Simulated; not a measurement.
Debugging a single point of MoP, space group P-6m2 (the Python package of the program (0.2.0)).

`mop.cif`
```cif
data_MoP
_cell_length_a 3.223000
_cell_length_b 3.223000
_cell_length_c 3.191000
_cell_angle_alpha 90.00000
_cell_angle_beta 90.00000
_cell_angle_gamma 120.00000
_symmetry_space_group_name_H-M 'P 1'
_symmetry_Int_Tables_number 1
loop_
_symmetry_equiv_pos_as_xyz
'x, y, z'
loop_
_atom_site_label
_atom_site_type_symbol
_atom_site_fract_x
_atom_site_fract_y
_atom_site_fract_z
Mo1 Mo    0.000000    0.000000    0.000000
P2 P    0.333333    0.666667    0.500000
```

`scf.py`:
```python
# -*- coding: utf-8 -*-
"""Single point of MoP."""

from pathlib import Path
import sys

import dft
from ase.io import read
import numpy as np

atoms = read("mop.cif")
crystal = dft.Crystal.from_ase(atoms)

# functional, basis and sampling
calc = (
    crystal
    .basis(510)
    .functional("PBE")
    .kpoints(length=24)
    .occupations("fermi_dirac", width=0.05)
    .bader_charges()
    .stress()
    .density()
    .potential()
    .electron_localization_function()
    .output_files(volumetric_format="npy")
)
try:
    res = calc.run(threads=1)
except dft.NonConvergedError as error:
    sys.exit(f"no convergence: {error}")
except dft.RefusalError as error:
    sys.exit(f"input refused: {error}")
data = res.report

energy = data["free_energy_ev"]
print("MoP: {:.6f} eV = {:.6f} Ry = {:.6f} Ha".format(energy, energy / 13.605693, energy / 27.211386))
print("Fermi level {:.4f} eV, {} k-points, {} symmetry operations".format(data["fermi_energy_ev"], data["n_kpoints"], data["n_symmetry_ops"]))

charges = res.bader_charges()
for atom in charges.atoms:
    print(f"Bader charge {atom.symbol:2s} {atom.partial_charge_e:+.3f} e")

# the stress is positive in compression
print("pressure by term (GPa)")
for term, tensor in data["stress_terms_gpa"].items():
    print(f"  {term:28s} {np.trace(np.array(tensor)) / 3:12.3f}")
print(f"  {'total':28s} {np.trace(np.array(data['stress_gpa'])) / 3:12.3f}")

rho = res.density()
total = sum(ch.density_e_per_ang3 for ch in rho.channels[:2]) if len(rho.channels) < 3 else rho.channels[0].density_e_per_ang3
print("grid", rho.dims, "electrons", round(float(total.mean() * rho.cell_volume_ang3), 4))
print(f"density range {total.min():.4f} to {total.max():.4f} e/A^3")
print(np.array2string(total[:: max(rho.dims[0] // 8, 1), :: max(rho.dims[1] // 8, 1), 0], precision=3, suppress_small=True))

folder = Path(res.write_results("fields"))
for name in sorted(p.name for p in folder.glob("*.npy")):
    field = np.load(folder / name)
    print(f"{name:16s} {str(field.shape):16s} min {field.min():10.4f}  mean {field.mean():10.4f}  max {field.max():10.4f}")

print(calc.to_yaml())
```

Output of `python scf.py`:
```text
Traceback (most recent call last):
  File "scf.py", line 17, in <module>
    .basis(510)
     ^^^^^
AttributeError: 'Crystal' object has no attribute 'basis'
```

What is wrong, and how is it mended?

The fault: settings are called on the crystal, without .calculation(). The change:

```diff
--- before
+++ after
@@ -15,3 +15,3 @@
 calc = (
-    crystal
+    crystal.calculation()
     .basis(510)
```

After the fix:

```console
$ python scf.py
DeckWarning: the atoms were moved onto the symmetric positions of the space group found under crystal.symmetry.tolerance 1.0e-5 (fractional; no operation is sought that the atoms, as they stand in a round, miss by more than twice it, and no atom is moved by as much as it), and the run uses the moved positions. Before a round's move an operation carried an atom to 1.61e-6 Å from where it should land, the largest such distance. Atom 1 (counting from 0) moved farthest, by 1.86e-6 Å; the longest [...]
MoP: -5713.066952 eV = -419.902680 Ry = -209.951340 Ha
Fermi level 17.2754 eV, 60 k-points, 12 symmetry operations
Bader charge Mo +0.742 e
Bader charge P  -0.742 e
pressure by term (GPa)
  kinetic                          1925.490
  hartree                           664.374
  ewald                           -3199.923
  local_pseudopotential             776.286
  nonlocal_pseudopotential           78.426
  augmentation                      171.643
  nlcc                             -149.642
  hubbard                             0.000
  exx                                 0.000
  electric_field                      0.000
  mag_constraint                      0.000
  xc                               -263.982
  dispersion                          0.000
  external_charges                    0.000
  augmentation_tail                   0.000
  scf_correction                      0.002
  pulay_correction                    0.013
  total                               2.688
grid (24, 24, 24) electrons 19.0
density range 0.0292 to 6.5603 e/A^3
[[6.292 5.955 1.599 0.32  0.229 0.32  1.599 5.955]
 [5.955 5.955 2.632 0.475 0.248 0.248 0.475 2.632]
 [1.599 2.658 1.599 0.475 0.256 0.23  0.256 0.475]
 [0.32  0.46  0.46  0.32  0.248 0.23  0.23  0.248]
 [0.229 0.211 0.206 0.211 0.229 0.248 0.256 0.248]
 [0.32  0.211 0.166 0.166 0.211 0.32  0.475 0.475]
 [1.599 0.46  0.206 0.166 0.206 0.46  1.599 2.632]
 [5.955 2.658 0.46  0.211 0.211 0.46  2.658 5.955]]
elf.npy          (24, 24, 24)     min     0.0000  mean     0.4072  max     0.8172
rho.npy          (24, 24, 24)     min     0.0292  mean     0.6619  max     6.5603
v_es.npy         (24, 24, 24)     min   -76.7560  mean     5.7125  max    20.2075
v_tot.npy        (24, 24, 24)     min  -103.5236  mean    -6.8165  max    12.5504
crystal:
  lattice:
    - [3.223, 0.0, 0.0]
    - [-1.6114999999999993, 2.7911998763972456, 0.0]
    - [0.0, 0.0, 3.191]
  atoms:
    - { symbol: Mo, position: [0.0, 0.0, 0.0] }
    - { symbol: P, position: [0.3333330000000001, 0.666667, 0.49999999999999994] }
basis:
  ecutwfc: 510.0
kpoints:
  mp_grid:
    grid: [9, 9, 8]
hamiltonian:
  xc: pbe
scf:
  occupations:
    method: fermi_dirac
    width: 0.05
output:
  write_density: true
  write_potential: true
  volumetric_format: npy
  elf: true
  bader: true
  stress: true
```
(Warnings from the package without file and line, shortened.)

Reading the output:
- Absolute energies stand on the zero of these potentials, so only differences at equal settings mean something. A total without «per atom» is that of the cell as typed.
- The mesh is modest for a metal, so energies can be off by several to tens of meV an atom and pressures by half a GPa or more; differences at equal mesh fare better.
- An absolute Fermi energy rests on an arbitrary zero of the periodic potential and has no direct meaning.
- Pressure is positive in compression.
- The fields are valence quantities on the plane-wave grid; their values near the nuclei depend on the potentials.
- The starting cell is as deposited in a crystallographic database; the results hold for this polymorph, which needn't be the stable one.
- Cost: about 15 core-seconds.

(A comment or docstring line of the script was reworded after the run, the code is as it ran; lines on the test bed's own set-up are left out of the output.)
